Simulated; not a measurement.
**BaMn2Sb2: band structure with LDA**

**What was measured.**

From “Structure-Property Relationship in Layered BaMn2Sb2 and Ba2Mn3Sb2O2”, 2019, arxiv:1901.01320, for a bulk crystal of BaMn2Sb2: band gap 0.411 eV (from transport).

BaMn2Sb2:

```
Ba Sb Mn
1.0
    -2.26515    2.26515    6.47191
     2.26515   -2.26515    6.47191
     2.26515    2.26515   -6.47191
Ba Sb Mn
1 2 2
Direct
  0.00000 0.00000 0.00000
  0.36377 0.36377 0.00000
  0.63623 0.63623 0.00000
  0.25000 0.75000 0.50000
  0.75000 0.25000 0.50000
```

The cell is a database's computed one.

```json
{
  "Program": "unnamed code",
  "Task": "band structure",
  "Functional": "LDA",
  "Potentials or basis": "built-in PAW",
  "Cutoff": "420 eV (not typed: the program's choice for these potentials)",
  "k mesh": "6 × 6 × 6",
  "Occupations": "fermi-dirac, width 0.05 eV",
  "Spin": "non-collinear spin, ferromagnetic start, spin-orbit coupling",
  "Starting moments": "[[0.0, 0.0, 0.0], [0.0, 0.0, 0.0], [0.0, 0.0, 0.0], [4.0, 0.0, 0.0], [4.0, 0.0, 0.0]] μB",
  "Path": "[[\"G\", \"X\", \"Y\", \"S\", \"G\", \"Z\", \"S1\", \"N\", \"P\", \"Y1\", \"Z\"], [\"X\", \"P\"]]",
  "Points for each segment of the path": "14"
}
```

```json
{"Pressure": "-5.3 GPa", "Largest force": "0.420 eV/Å", "Band gap on the k mesh": "none (metal or under the smearing width)", "Net moment": "7.50 μB per cell", "Absolute moment": "7.80 μB per cell"}
```

Forces in eV/Å, atoms in the order of the input:
```
Ba   0.000  0.000  0.000
Sb   0.000  0.000 -0.420
Sb   0.000  0.000  0.420
Mn   0.000  0.000  0.000
Mn   0.000  0.000  0.000
```

Stress tensor (GPa, compression positive):
```
-5.48  0.00  0.00
 0.00 -5.48  0.00
 0.00  0.00 -4.81
```

Levels at the corners of the path, in eV from the Fermi level:
```tsv
point	band 68	band 69	band 70	band 71	band 72	band 73	band 74	band 75
Γ	-0.39	0.24	0.43	0.44	0.46	0.90	0.92	1.02
X	-1.00	-0.83	-0.78	-0.66	-0.02	0.04	0.32	0.74
Y	-0.99	-0.94	-0.64	-0.57	-0.04	0.06	0.43	0.75
S	-0.37	0.06	0.09	0.45	0.49	0.67	0.86	0.88
Γ	-0.39	0.24	0.43	0.44	0.46	0.90	0.92	1.02
Z	-0.83	-0.39	-0.38	-0.05	0.43	1.13	1.14	1.17
S1	-0.37	0.06	0.09	0.45	0.49	0.67	0.86	0.88
N	-0.19	-0.04	0.20	0.34	0.41	0.43	0.52	0.64
P	-1.02	-0.99	-0.88	-0.17	0.01	0.01	0.21	0.82
Y1	-0.99	-0.94	-0.64	-0.57	-0.04	0.06	0.43	0.75
Z	-0.83	-0.39	-0.38	-0.05	0.43	1.13	1.14	1.17
X	-1.00	-0.83	-0.78	-0.66	-0.02	0.04	0.32	0.74
P	-1.02	-0.99	-0.88	-0.17	0.01	0.01	0.21	0.82
```

Moments on the atoms (μB; x, y, z):
```
Ba  0.02 0.00 0.00
Sb  0.00 0.00 0.00
Sb  0.00 0.00 0.00
Mn  3.28 0.00 0.00
Mn  3.28 0.00 0.00
```

Wall time 9.5 min on 2 threads of Intel(R) Xeon(R) Processor @ 2.50GHz (Skylake/Cascade Lake), with other jobs on the host, peak memory 1.8 GiB.

A measured gap of BaMn2Sb2 is 0.411 eV (from transport; “Structure-Property Relationship in Layered BaMn2Sb2 and Ba2Mn3Sb2O2”, 2019, arxiv:1901.01320); the calculated 0.00 eV misses it by -0.41 eV. The value is that of LDA on a finite k mesh, which can miss the band edges, without temperature or zero-point motion. Semilocal functionals fall short of measured gaps as a rule. The run's magnetic order (non-collinear spin, ferromagnetic start, spin-orbit coupling) needn't be the measured crystal's. The cell is a database's relaxed one, not the measured one, which moves gaps too.

Caveat: only a ferromagnetic start was run, and an antiferromagnetic order may lie lower in energy; the PAW data sets come from PBE, with cores solved anew for the run's functional, which leaves a small shift of forces and pressure; the thresholds are loose for stress.
